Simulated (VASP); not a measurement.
# CsPbBr3: NMR shieldings, part 3 of 5

Wanted: the shieldings and field gradients at the nuclei of CsPbBr3. The cell has space group Pm-3m, a computed entry that need not be the common form of this compound. Left out of this account: 1 further run (NMR: a repeat of the first functional). The start is a computed cell from the Materials Project.

VASP 6.6.1, plane waves and PAW; the level of theory is named at each step.

So far. Step 2 (Relaxation): The forces stay under 1e-4 eV/Å. Step 3 (Ground state): The cell has a gap of 1.69 eV on this mesh. Spin-orbit coupling is left out, which can shift or reorder these edges.

## Step 4: Shielding tensors (continued)

Level of this step: chemical shifts by linear response (GIPAW), PBE; plane waves and PAW (Pb_d, Cs_sv, Br) (VASP).

Parts of OUTCAR (step 4):

```text
The static configuration has the point symmetry O_h .

 Found     35 irreducible k-points:

   k-points           NKPTS =     35   k-points in BZ     NKDIM =     35   number of bands    NBANDS=     28

   dimension x,y,z NGX =    36 NGY =   36 NGZ =   36
   dimension x,y,z NGXF=    72 NGYF=   72 NGZF=   72

   ENCUT  =  340.0 eV  24.99 Ry    5.00 a.u.   8.94  8.94  8.94*2*pi/ulx,y,z

   NELECT =      44.0000    total number of electrons

  Total        0.5248680      0.5248680      0.5248680     -0.0000000     -0.0000000     -0.0000000
  in kB        3.9949339      3.9949339      3.9949339     -0.0000000     -0.0000000     -0.0000000
  external PRESSURE =       3.9949339 kB  Pullay stress =       0.0000000 kB

  energy-cutoff  :      340.00
  volume of cell :      210.50
      direct lattice vectors                 reciprocal lattice vectors
     5.948630820  0.000000000  0.000000000     0.168105910  0.000000000  0.000000000
     0.000000000  5.948630820  0.000000000     0.000000000  0.168105910  0.000000000
     0.000000000  0.000000000  5.948630820     0.000000000  0.000000000  0.168105910

 POSITION                                       TOTAL-FORCE (eV/Angst)
 -----------------------------------------------------------------------------------
      2.97432      2.97432      2.97432         0.000000      0.000000      0.000000
      0.00000      0.00000      0.00000         0.000000      0.000000      0.000000
      2.97432      2.97432      0.00000         0.000000      0.000000      0.000000
      2.97432      0.00000      2.97432         0.000000      0.000000      0.000000
      0.00000      2.97432      2.97432         0.000000      0.000000      0.000000
 -----------------------------------------------------------------------------------
    total drift:                                0.000000      0.000000      0.000000

 Electric field gradients after diagonalization (V/A^2)
 (convention: |V_zz| > |V_xx| > |V_yy|)
----------------------------------------------------------------------
 ion       V_xx      V_yy      V_zz     asymmetry (V_yy - V_xx)/ V_zz
----------------------------------------------------------------------
   1      -0.000     0.000     0.000       0.329
   2      -0.000    -0.000    -0.000      -0.015
   3     -99.973   -99.973   199.946       0.000
   4     -99.973   -99.973   199.946       0.000
   5     -99.973   -99.973   199.946       0.000
----------------------------------------------------------------------

  ORBITAL MAGNETIC SUSCEPTIBILITY, excluding core contribution
 -------------------------------------------------------------
  Approximate magnetic susceptibility, pGv (10^-6 cm^3/mole)
     1       -122.231512          0.000000          0.000000
     2          0.000000       -122.231512         -0.000000
     3         -0.000000          0.000000       -122.231512
 -------------------------------------------------------------
  Approximate magnetic susceptibility, vGv (10^-6 cm^3/mole)
     1       -117.842750          0.000000          0.000000
     2         -0.000000       -117.842750          0.000000
     3          0.000000         -0.000000       -117.842750

  CSA tensor (J. Mason, Solid State Nucl. Magn. Reson. 2, 285 (1993))
  for chemical shielding  (including the isotropic core contribution)

  BDIR labels direction of applied magnetic field (i.e. B0)
  For BDIR==1, B0 along x-axis, etc.
  Induced field listed along cartesian directions for each BDIR
 ------------------------------------------------------------------------------------------
                 EXCLUDING G=0 CONTRIBUTION              INCLUDING G=0 CONTRIBUTION
 ------------------------------------------------------------------------------------------
  ion  BDIR            X           Y           Z                X           Y           Z
          (   iso_shield        span        skew ) (   iso_shield        span        skew )
 ------------------------------------------------------------------------------------------
    1     1    6537.4330      0.0000     -0.0000        6548.2879      0.0000     -0.0000
          2      -0.0000   6537.4330      0.0000          -0.0000   6548.2879      0.0000
          3      -0.0000      0.0000   6537.4330          -0.0000     -0.0000   6548.2879
          (    6537.4330      0.0000      0.0000 ) (    6548.2879      0.0000      0.0000 )

    2     1    5766.5127     -0.0000      0.0000        5777.3676     -0.0000      0.0000
          2      -0.0000   5766.5127     -0.0000          -0.0000   5777.3676     -0.0000
          3      -0.0000     -0.0000   5766.5127          -0.0000     -0.0000   5777.3676
          (    5766.5127      0.0000      0.0000 ) (    5777.3676      0.0000      0.0000 )

    3     1    2186.6809     -0.0000      0.0000        2197.5358     -0.0000      0.0000
          2       0.0000   2186.6809     -0.0000           0.0000   2197.5358     -0.0000
          3       0.0000      0.0000   2641.9366           0.0000      0.0000   2652.7915
          (    2338.4328    455.2558      1.0000 ) (    2349.2877    455.2558      1.0000 )

    4     1    2186.6809     -0.0000      0.0000        2197.5358     -0.0000     -0.0000
          2       0.0000   2641.9366     -0.0000           0.0000   2652.7915     -0.0000
          3       0.0000     -0.0000   2186.6809           0.0000     -0.0000   2197.5358
          (    2338.4328    455.2558      1.0000 ) (    2349.2877    455.2558      1.0000 )

    5     1    2641.9366      0.0000     -0.0000        2652.7915     -0.0000     -0.0000
          2      -0.0000   2186.6809     -0.0000          -0.0000   2197.5358     -0.0000
          3       0.0000     -0.0000   2186.6809           0.0000     -0.0000   2197.5358
          (    2338.4328    455.2558      1.0000 ) (    2349.2877    455.2558      1.0000 )
 ------------------------------------------------------------------------------------------

[... 3 parts as in an earlier step ...]

[... 2 further parts left out ...]
```

Spin-orbit coupling is left out, which changes shieldings on and beside heavy atoms by much.

Numbers from this step:

```yaml
free_energy_toten: -15.89 eV
fermi_energy: 0.9527 eV
pressure: 0.3995 GPa
gap_on_the_k_mesh: 1.694 eV
least_direct_gap_on_the_k_mesh: 1.694 eV
```

Valence and core; the G = 0 term is that of a spherical sample. NMR shielding, by row:

```
atom  isotropic shielding (ppm)  span (ppm)  skew  isotropic shielding without the G = 0 term (ppm)
 Pb1                       6548           0     -                                              6537
 Cs2                       5777           0     -                                              5767
 Br3                       2349       455.3     1                                              2338
 Br4                       2349       455.3     1                                              2338
 Br5                       2349       455.3     1                                              2338
```

Ordered as |Vzz| ≥ |Vxx| ≥ |Vyy|, the program's way. Electric field gradients, by row:

```
atom  Vxx (V/Å²)  Vyy (V/Å²)  Vzz (V/Å²)  asymmetry
 Pb1           0           0           0          -
 Cs2           0           0           0          -
 Br3      -99.97      -99.97       199.9          0
 Br4      -99.97      -99.97       199.9          0
 Br5      -99.97      -99.97       199.9          0
```

Wall times in the study that this comes from, which may hold more runs than are used here (VASP, CsPbBr3, 5 atoms), all on 2 MPI ranks of Intel Xeon 6975P-C (Granite Rapids), shared host:

| run | level | k-mesh | cutoff | wall time |
| --- | --- | --- | --- | --- |
| relaxation of atoms | r2SCAN | 4×4×4 | 400 eV | 36 s |
| SCF | PBE | 4×4×4 | 400 eV | 12 s |
| NMR shieldings and field gradients | PBE | 8×8×8 | 340 eV | 8.6 min |

(Part 3 of 5 ends here.)

[Lines on the potential files, build, host, timing and source positions are cut from VASP's logs without a mark.]

[Logs are printed without paths, hosts, clocks, repeated set-up lines and the standing remarks that a program may print on its own settings, such as how far it seeks lower states.]

[Hosts, paths, dates, database ids (printed as entryN), source tags and the programs' standing remarks are cut or masked in the printed files.]
